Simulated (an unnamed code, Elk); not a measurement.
# ScH2: near-edge spectrum at the Sc L2,3 edge

```
Sc H
1.0
     0.00000    2.39158    2.39158
     2.39158    0.00000    2.39158
     2.39158    2.39158    0.00000
Sc H
1 2
Direct
  0.00000 0.00000 0.00000
  0.25000 0.25000 0.25000
  0.75000 0.75000 0.75000
```

Atom numbers follow the list: Sc1, H2, H3.

The cell is COD entry 9009038, as deposited and not checked against the literature; nothing was relaxed.

Spin polarisation is left out, and whether a magnetic state lies lower isn't shown here.

Computed with Elk 11.2.3 with local patches, DFT, PBE, all-electron APW+lo, Dirac cores, scalar-relativistic bands with second-variational spin-orbit coupling.

Numerical set-up: a Γ-centred 10×10×10 k mesh, Fermi–Dirac smearing of 0.272 eV, R·Kmax = 8 on the mean sphere radius, lmax = 10, no spin polarisation; the unnamed code's LAPW agrees with Elk's plain run of this crystal in finding no gap (where the two part, Elk's levels and gaps are left out); second-variational spin–orbit splittings of p shells run somewhat low.

The Sc 2p shell is put among the bands by a local orbital, and Im ε is summed over dipole transitions between independent particles: no core hole and no many-body shifts, Lorentzian width 0.27 eV, then smoothed by a Gaussian of σ = 0.45 eV. The mean is that of the xx, yy and zz components. Energies count from the threshold (the core level to the lowest empty state), 381 eV on the Kohn–Sham scale; measured edges lie higher. Transitions from the deeper spin–orbit partner start 4.6 eV higher, and overlap the range shown. Heights depend on the basis, and the smearing of the occupations adds weight just under the threshold. Peak positions grow less certain, by 1 to 2 eV, past some 12 eV over an onset, and fine ripples come from the finite k mesh.

Where do the distinct peaks (prominence of 5 units or more within the range shown) of the orientation-averaged spectrum lie (height, with the largest as 100)?

3.2 eV (100), 7.8 eV (82).

Tabulate the spectrum, scaled to 100 at the maximum of the mean.


```
E − threshold (eV)  mean
              -1.4     3
              -0.6     8
               0.2    19
               1.0    42
               1.8    66
               2.6    87
               3.4    98
               4.2    66
               5.0    60
               5.8    66
               6.6    63
               7.4    76
               8.2    77
               9.0    46
               9.7    35
              10.5    28
              11.3    23
              12.1    24
              12.9    23
              13.7    16
              14.5    12
              15.3    13
              16.1    19
              16.9    23
              17.7    22
```

Wall-clock times with 3 atoms in the input: unnamed code, 7 s, on one thread of Intel Xeon Platinum 8488C (Sapphire Rapids), where recorded. Some hosts were shared with other jobs. The unnamed code was a development build.
